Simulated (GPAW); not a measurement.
Zr2AlSi:

```xyz
4
Lattice="3.8495 0.0000 0.0000 0.0000 1.9272 5.0905 0.0000 -1.9272 5.0905" Properties=species:S:1:pos:R:3 pbc="T T T"
Zr    1.9247    0.0000    8.7179
Zr    0.0000    0.0000    1.4602
Si    1.9247    0.0000    5.9023
Al    0.0000    0.0000    4.2817
```

The cell comes from a database or a generator and needn't be the stable form of this composition.

Base run:

* Program: GPAW 26.7.0
* Functional: PBEsol
* Potentials or basis: PAW data sets generated in the run's folder for this functional
* Cutoff: 600 eV
* Basis: pw
* k mesh: 6 × 6 × 6
* Occupations: fermi-dirac, width 0.05 eV
* Spin: no spin polarisation

Its results: pressure -3.4 GPa; largest force 0.094 eV/Å.

Question: The run is repeated on the same cell with these changes: functional from PBEsol to LDA; potentials or basis from PAW data sets generated in the run's folder for this functional to the program's PAW data sets (release 1.2.1) made for this functional. What comes out?

Answer: Pressure -6.2 GPa; largest force 0.069 eV/Å.

Wall time of the runs with 4 atoms in the input: LDA band structure, 3.8 min; PBEsol band structure, 3.8 min. They ran on one thread of Arm Neoverse V1. The times give a sense of scale, and aren't a controlled comparison. The hosts were shared with other jobs.
